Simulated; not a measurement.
Li2Zn2W2O9: Field gradients at the nuclei

The cell is a Materials Project structure (computed, not necessarily an observed phase), atoms as given.

```cif
data_Li2Zn2W2O9
_symmetry_space_group_name_H-M 'P-3c1'
_symmetry_Int_Tables_number 165
_cell_length_a 5.2240
_cell_length_b 5.2240
_cell_length_c 14.4222
_cell_angle_alpha 90.000
_cell_angle_beta 90.000
_cell_angle_gamma 120.000
loop_
_atom_site_label
_atom_site_type_symbol
_atom_site_symmetry_multiplicity
_atom_site_Wyckoff_symbol
_atom_site_fract_x
_atom_site_fract_y
_atom_site_fract_z
Li Li 4 d 0.3333 0.6667 0.5186
Zn Zn 4 d 0.3333 0.6667 0.8071
W W 4 c 0.0000 0.0000 0.6412
O13 O 6 f 0.2817 0.0000 0.7500
O19 O 12 g 0.3308 0.3053 0.5880
```

One atom of each set is listed.

Method: Kohn–Sham DFT, r2SCAN, plane waves and PAW, scalar-relativistic, 500 eV cutoff, Γ-centred 5×5×2 k-points, Fermi–Dirac smearing 0.02 eV.

V_zz is the principal component of the electric field gradient with the largest magnitude, η = (V_xx − V_yy)/V_zz and C_Q = eQV_zz/h. ν_Q = 3|C_Q|/[2I(2I − 1)].

⁶Li: I = 1, Q = -0.8080 mb; Zn-67: I = 5/2, Q = 122.0 mb; 17O: I = 5/2, Q = -25.58 mb. Quadrupole moments are those of Pyykkö's year-2017 table.

(1) What field gradients does the calculation give at each kind of site?

Results:

(1) 

| site | atoms | first shell | C_Q (MHz) | η | ν_Q (MHz) |
| --- | --- | --- | --- | --- | --- |
| Li | 4 | 6 O at 2.13–2.28 Å | 0.000 | 0.00 | 0.000 |
| Zn | 4 | 6 O at 2.06–2.27 Å | 6.56 | 0.00 | 0.983 |
| O13 | 6 | 2 Zn at 2.06 Å, 2 W at 2.15 Å | 3.05 | 0.12 | 0.457 |
| O19 | 12 | 1 W at 1.83 Å, 2 Li at 2.13–2.28 Å, 1 Zn at 2.27 Å | -1.04 | 0.83 | 0.156 |

An axis of threefold or higher order runs through Li and Zn, so V_zz lies along it and η is zero.

W has no stable isotope with a ground-state quadrupole moment in the table, so these sites are left out.

At this cell the r2SCAN pressure is -11 GPa, so with r2SCAN the cell would shrink if it were relaxed. The entry's cell may itself be off. The largest force is 1.6 eV/Å, so the atoms aren't at the calculated equilibrium and relaxing them would move these values. Without spin–orbit coupling the gradients at and beside W can be off by some per cent, at some sites by more. With these PAW files V_zz is typically within 2 to 3 % of all-electron values, but misses above 10 % occur on Zn.

The run took 1.9 min of wall time (1.9 min of CPU time) and 1.6 GiB at its peak, on 1 thread of Arm Neoverse V1 (aarch64; 8 cores open to the job, memory cap 2.5 GiB, no GPU), a shared host with a load of 0.4 a core.
